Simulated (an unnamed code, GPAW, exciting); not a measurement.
MgSe: programs and potentials compared

```
Se Mg
1.0
     0.00000    2.68866    2.68866
     2.68866    0.00000    2.68866
     2.68866    2.68866    0.00000
Se Mg
1 1
Direct
  0.50000 0.50000 0.50000
  0.00000 0.00000 0.00000
```

Alike in all runs: task density of states; functional BLYP; k mesh 8 × 8 × 8; occupations gaussian, width 0.05 eV; no spin polarisation; no spin-orbit coupling. Pressure is positive in compression and, in plane waves, holds the error of the finite cutoff.

| program and potentials | plane-wave cutoff (eV) | notes | band gap (eV) | pressure (GPa) |
| --- | --- | --- | --- | --- |
| exciting, all-electron LAPW+lo, shipped species files, valence relativity iora* | - | - | 1.95 | - |
| unnamed code, all-electron LAPW, scalar-relativistic | - | - | 1.96 | 7.73 |
| GPAW, PAW data sets generated for this functional | 800 | - | 1.95 | 7.67 |

The band gap spans 1.95 (exciting, all-electron LAPW+lo, shipped species files, valence relativity iora*) to 1.96 eV (unnamed code, all-electron LAPW, scalar-relativistic), with all-electron results at 1.95 to 1.96. The pressure spans 7.67 (GPAW, PAW data sets generated for this functional) to 7.73 GPa (unnamed code, all-electron LAPW, scalar-relativistic), with all-electron results at 7.73. Spin-orbit coupling, left out here, moves the band edges of heavy atoms. The gap is indirect and read on the mesh alone.

The functional is the same throughout but for its coding, so the spread measures potentials, basis and numerics; runs on potential files found faulty are left out.

Wall-clock with 2 atoms in the input: unnamed code, 5.5 s on one thread of Arm Neoverse V1. Time covers all that its run computed. The hosts were shared with other jobs. The unnamed code was a development build.
